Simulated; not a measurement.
# MnPt3: magnetic states

The task here is to estimate one member of a computed series from the others.

Method: DFT PBE, scalar-relativistic, plane waves, PAW.

## Starting point

It takes space group Pm-3m (No. 221, cubic). The conventional cell has a = 3.897 Å, b = 3.897 Å, c = 3.897 Å, α = 90.00°, β = 90.00°, γ = 90.00°. Mn (site symmetry m-3m) has 12 Pt at 2.76 Å as nearest neighbours. Around Pt (site symmetry 4/mmm) lie 4 Mn at 2.76 Å and 8 Pt at 2.76 Å.

Structure file:

```xyz
4
Lattice="3.8970 0.0000 0.0000 0.0000 3.8970 0.0000 0.0000 0.0000 3.8970" Properties=species:S:1:pos:R:3 pbc="T T T"
Mn    0.0000    0.0000    0.0000
Pt    0.0000    1.9485    1.9485
Pt    1.9485    0.0000    1.9485
Pt    1.9485    1.9485    0.0000
```

Source of the structure: the Crystallography Open Database. It is taken as it stands there.

The first run:

File input.yaml:

```yaml
crystal:
  lattice:
    - [3.897, 0.0, 0.0]
    - [0.0, 3.897, 0.0]
    - [0.0, 0.0, 3.897]
  atoms:
    - { symbol: Mn, position: [0.0, 0.0, 0.0], spin: 4.0 }
    - { symbol: Pt, position: [0.0, 0.5, 0.5] }
    - { symbol: Pt, position: [0.5, 0.0, 0.5] }
    - { symbol: Pt, position: [0.5, 0.5, 0.0] }
basis:
  ecutwfc: 420
kpoints:
  mp_grid: { grid: [6, 6, 6] }
hamiltonian:
  xc: pbe
scf:
  occupations: { method: gaussian, width: 0.1 }
output:
  forces: true
  stress: true
  eigenvalues: true
  populations: true
magnetization:
  spin_polarized: true
```

Command:

```bash
dft run input.yaml --threads 1 --pin off --max-ram 2560MiB --backend cpu --events-out ev --progress --plain --runs-dir out
```

Steps of the session up to this table: Quick check of gap, pressure and forces; The base run, for reference; Magnetic start: no spin polarisation; Magnetic start: ferromagnetic; Magnetic start: large parallel starting moments; Magnetic start: antiferromagnetic, doubled cell, propagation vector (0, 0, 1/2); Start: antiferromagnetic, doubled cell, propagation vector (0, 1/2, 1/2); Magnetic start: antiferromagnetic, doubled cell, propagation vector (1/2, 1/2, 1/2); Start: small parallel starting moments.

One table of the session follows, with a row left open; its other results are not shown here.

It belongs to the step «The magnetic starts in order of energy». 

```
                                                              start  energy above the lowest (meV/atom)
                                                      ferromagnetic                                0.00
                                    large parallel starting moments                                0.00
                                    small parallel starting moments                                0.00
  antiferromagnetic, doubled cell, propagation vector (0, 1/2, 1/2)                                   ?
    antiferromagnetic, doubled cell, propagation vector (0, 0, 1/2)                                11.5
antiferromagnetic, doubled cell, propagation vector (1/2, 1/2, 1/2)                                51.3
                                                            no spin                                 371
```

Q: Estimate the row for antiferromagnetic, doubled cell, propagation vector (0, 1/2, 1/2) from the others.

**Answer.** energy above the lowest (meV/atom): 8.49. In the column «energy above the lowest (meV/atom)» it lies between small parallel starting moments (0.00) and antiferromagnetic, doubled cell, propagation vector (0, 0, 1/2) (11.5).

Time and hardware: 9 of the runs behind this (PBE single point; inputs of 4 to 8 atoms) took 10 s to 3.3 min of wall time each (median 51 s), on one thread of Arm Neoverse V1. The hosts were shared with other jobs. The program was a development build.
